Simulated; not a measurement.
## HgTe: how the energy converges with the cutoff

HgTe, P3_121, a = 4.655 Å, c = 10.423 Å. This isn't the usual stable structure of the compound. The program: PBE, PAW, cutoff varied, Γ-centred 6×6×4 mesh on 6 atoms, Gaussian smearing 0.02 eV; no spin polarisation. Single points at one geometry, the cutoff alone changed; ΔE is the energy at zero smearing over the run at 850 eV (runs within 0.3 meV/atom of it are left out). The runs up to 380 eV lie under the cutoff recommended for these PAW datasets.

```
cutoff (eV)  ΔE (meV/atom)
        150              ?
        200        8926.95
        250        1146.12
        300          94.18
        350           5.18
        380           2.50
        420           1.70
        460           0.76
```

Problem. Assume ΔE falls exponentially with the cutoff, fit y = ln ΔE against x, the cutoff in eV, to the other rows, and predict the missing value.

Solution. y = 9.097, 7.044, 4.545, 1.645, 0.916, 0.531, -0.274. Means x = 337.1, y = 3.3577; Σ(Δx)² = 51743, ΣΔxΔy = -1959; the slope is their ratio. y = 16.13 − 0.03787 x, a factor of ten per 61 eV. At 150 eV this gives ΔE = 34527.11 meV/atom. The run gave 55318.16, a ratio of 0.62. Between neighbouring rows the decay runs from a factor of ten per 40 eV to one per 239 eV, so one exponential is only a rough guide.

Timing: 12 of the runs behind this (PBE single point; inputs of 6 atoms) took 9.1 to 78 s of wall time each (median 24 s), on one thread of AMD EPYC 7R43 (Zen 3) or Intel Xeon at 2.7 GHz. Launch command: `dft run input.yaml --threads 1 --pin off --max-ram 2560MiB --backend cpu --events-out ev --progress --plain --runs-dir out`. The hosts were shared, so the times are rough. The program was a development build.
